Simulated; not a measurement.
# ZnPt3: further runs on the relaxed cell

One table from this session's results is given with a row withheld; the runs are named, their logs left out.

Program: an electronic-structure code. Level of theory: DFT PBEsol, scalar-relativistic, plane waves, PAW. These are calculated values, not measurements.

1 further run of the same task is left out (set aside as unsound or not needed).

## Starting point

The structure is cubic, space group Pm-3m (No. 221). The conventional cell has a = 3.875 Å, b = 3.875 Å, c = 3.875 Å, α = 90.00°, β = 90.00°, γ = 90.00°. Zn (site symmetry m-3m) has 12 Pt at 2.74 Å in its first shell of neighbours. Pt (site symmetry 4/mmm) has 4 Zn at 2.74 Å and 8 Pt at 2.74 Å in its first shell of neighbours.

Coordinates:

```cif
data_structure
_symmetry_space_group_name_H-M 'P 1'
_symmetry_Int_Tables_number 1
_cell_length_a 3.8747
_cell_length_b 3.8747
_cell_length_c 3.8747
_cell_angle_alpha 90.000
_cell_angle_beta 90.000
_cell_angle_gamma 90.000
_cell_volume 58.17
loop_
_atom_site_label
_atom_site_type_symbol
_atom_site_fract_x
_atom_site_fract_y
_atom_site_fract_z
_atom_site_occupancy
Zn1 Zn 0.00000 0.00000 0.00000 1
Pt1 Pt 0.00000 0.50000 0.50000 1
Pt2 Pt 0.50000 0.00000 0.50000 1
Pt3 Pt 0.50000 0.50000 0.00000 1
```

It is the result of an earlier relaxation at this level (volume 14.54 Å³/atom; gap on the mesh: none (metal)).

The first run:

Contents of input.yaml:

```yaml
crystal:
  lattice:
    - [3.8746851236, 0.0, 0.0]
    - [0.0, 3.8746851236, 0.0]
    - [0.0, 0.0, 3.8746851236]
  atoms:
    - { symbol: Zn, position: [0.0, 0.0, 0.0] }
    - { symbol: Pt, position: [0.0, 0.5, 0.5] }
    - { symbol: Pt, position: [0.5, 0.0, 0.5] }
    - { symbol: Pt, position: [0.5, 0.5, 0.0] }
basis:
  ecutwfc: 420
kpoints:
  mp_grid: { grid: [12, 12, 12] }
  band_path:
    path:
      - [[0.0, 0.0, 0.0], [0.0, 0.5, 0.0], [0.5, 0.5, 0.0], [0.0, 0.0, 0.0], [0.5, 0.5, 0.5], [0.0, 0.5, 0.0]]
      - [[0.5, 0.5, 0.5], [0.5, 0.5, 0.0]]
    npoints: 14
hamiltonian:
  xc: pbesol
scf:
  occupations: { method: gaussian, width: 0.1 }
  n_extra_bands: 10
output:
  forces: true
  stress: true
  eigenvalues: true
  populations: true
  dos: { projected: true, de: 0.02, nscf_kmesh: { grid: [18, 18, 18] } }
  bader: true
  write_density: true
  write_potential: true
  elf: true
  volumetric_format: npy
```

Command:

```sh
$ dft run input.yaml --threads 1 --pin off --max-ram 2560MiB --backend cpu --events-out ev --progress --plain --runs-dir out
```

Steps of the session up to this table: Electronic structure at the relaxed geometry; Back to the database's cell; Point at V/V0 = 0.97; Volume × 1.03; The cell scaled to 0.94 of its volume; The cell scaled to 1.06 of its volume; The cell scaled to 0.91 of its volume; The cell scaled to 1.10 of its volume; Point at V/V0 = 0.88.

One of the session's tables, all rows but one given; the rest of the session is left out.

It belongs to the step «Energy against volume». 

| volume (Å³/atom) | energy above the lowest point (meV/atom) | pressure (GPa) |
| --- | --- | --- |
| 12.798 | 209.1 | 43.93 |
| 13.234 | 109.6 | 29.70 |
| 13.670 | ? | ? |
| 14.107 | 10.6 | 8.12 |
| 14.543 | 0.0 | 0.01 |
| 14.979 | 9.6 | -6.71 |
| 15.415 | 35.8 | -12.26 |
| 15.997 | 91.7 | -18.16 |

Estimate the missing values for volume (Å³/atom) = 13.670.

Worked estimate for «energy above the lowest point (meV/atom)». A straight line through the neighbours (13.234, 109.6) and (14.107, 10.6) gives 109.6 + (10.6 − 109.6) × (13.670 − 13.234) / (14.107 − 13.234) = 60.2; a parabola fitted to 4 rows on both sides gives 45.3.

As computed: energy above the lowest point (meV/atom): 45.5; pressure (GPa): 17.90. In «energy above the lowest point (meV/atom)» the line misses by +14.7 and the parabola by -0.2.

Wall time of the runs with 4 atoms in the input, where recorded: PBEsol single point (9 runs), 9.2 to 57 s each on one thread of Arm Neoverse V2; PBEsol cell relaxation, 86 s on one thread of Arm Neoverse N1. This isn't a like-for-like benchmark. The hosts were shared, so the times are rough. The program was a development build.
